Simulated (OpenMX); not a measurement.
CsH:

```
CELL_PARAMETERS angstrom
3.81841 0.00000 0.00000
0.00000 3.81841 0.00000
0.00000 0.00000 3.81841
ATOMIC_POSITIONS crystal
Cs 0.00000 0.00000 0.00000
H 0.50000 0.50000 0.50000
```

The cell comes from a database or a generator and needn't be the stable form of this composition.

```yaml
Program: OpenMX 3.8.5
Task: single point
Functional: PBE
Potentials_or_basis: OpenMX 2013 PBE set, Cs12.0-s3p2d2, H6.0-s2p1, grid cutoff 260 Ry
k_mesh: 7 × 7 × 7
Occupations: fermi-dirac, width 0.05 eV
Spin: no spin polarisation
```

On this cell: pressure 1.0 GPa; largest force zero by symmetry; band gap on the k mesh 2.99 eV, indirect (least direct gap 3.06 eV).

The same run follows on a disturbed copy (atoms moved at random, drawn with an rms of 0.05 Å):

```xyz
2
Lattice="3.8184 0.0000 0.0000 0.0000 3.8184 0.0000 0.0000 0.0000 3.8184" Properties=species:S:1:pos:R:3 pbc="T T T"
Cs   -0.0630   -0.0007   -0.0182
H     1.9216    1.8842    1.9297
```

Q: What changes?

A: The energy moves by +0.9 meV/atom; pressure 1.0 GPa; largest force 0.042 eV/Å; band gap on the k mesh 3.00 eV, indirect (least direct gap 3.06 eV).

Forces on the atoms (eV/Å):
```
Cs   0.035 -0.011  0.021
H   -0.035  0.011 -0.018
```

Caveats: spin-orbit coupling is left out, which moves the levels of the heavy elements; an odd mesh through Γ misses points on the zone boundary, where band edges often lie; the basis of atomic orbitals isn't converged, which shifts pressures, moduli and gaps.

Of two timed runs behind this (PBE single point; inputs of 2 atoms), the shorter needed 7.8 min of wall time and the longer 8.3 min, on one thread of Intel Xeon Platinum 8259CL (Skylake/Cascade Lake). Launch command: `openmx CsH.dat -nt 1 > CsH.std`. The hosts were shared with other jobs, which can slow a run.
